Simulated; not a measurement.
CaZn5:

```xyz
6
Lattice="5.3070 0.0000 0.0000 -2.6535 4.5960 0.0000 0.0000 0.0000 4.1945" Properties=species:S:1:pos:R:3 pbc="T T T"
Zn    2.6535    1.5320    0.0000
Zn    0.0000    3.0640    0.0000
Zn   -1.3268    2.2980    2.0972
Zn    1.3268    2.2980    2.0972
Zn    2.6535    0.0000    2.0972
Ca    0.0000    0.0000    0.0000
```

The cell comes from a database or a generator and needn't be the stable form of this composition.

```yaml
Program: an electronic-structure code
Task: single point
Functional: PBE
Potentials_or_basis: built-in PAW
Cutoff: "420 eV (not typed: the program's choice for these potentials)"
k_mesh: 6 × 6 × 6
Occupations: fermi-dirac, width 0.05 eV
Spin: no spin polarisation
```

On this cell: pressure 2.7 GPa; largest force under 0.003 eV/Å; band gap on the k mesh none (metal or under the smearing width).

The same run follows on a disturbed copy (atoms moved at random, drawn with an rms of 0.05 Å):

```
Zn Ca
1.0
     5.30702    0.00000    0.00000
    -2.65351    4.59601    0.00000
     0.00000    0.00000    4.19445
Zn Ca
5 1
Cartesian
  2.6032 1.5526 0.0305
  -0.0417 3.0559 -0.0136
  -1.3561 2.3276 2.0912
  1.3755 2.2779 2.0844
  2.6419 -0.0046 2.1665
  -0.0148 -0.0395 -0.0229
```

Question: What does the disturbed cell give?

Answer: The energy (extrapolated to zero smearing) moves by +8.3 meV/atom; pressure 3.0 GPa; largest force 0.584 eV/Å; band gap on the k mesh none (metal or under the smearing width).

Forces on the atoms (eV/Å):
```
Zn   0.194 -0.215 -0.130
Zn   0.156 -0.104  0.226
Zn   0.181 -0.096  0.031
Zn  -0.526  0.227  0.115
Zn   0.083 -0.064 -0.327
Ca  -0.088  0.251  0.085
```

Stress tensor (GPa, compression positive):
```
 2.85  0.01 -0.06
 0.01  2.97  0.02
-0.06  0.02  3.22
```

Time and hardware: of two timed runs behind this (PBE single point; inputs of 6 atoms), the shorter took 4.9 s of wall time and the longer 22 s, on 2 threads of AMD EPYC 7B13 (Zen 3). Launch command: `dft run input.yaml --threads 2 --pin off --max-ram 5120MiB --backend cpu --events-out ev --progress --plain --runs-dir out`. The hosts were shared, so the times are rough. The program was a development build.
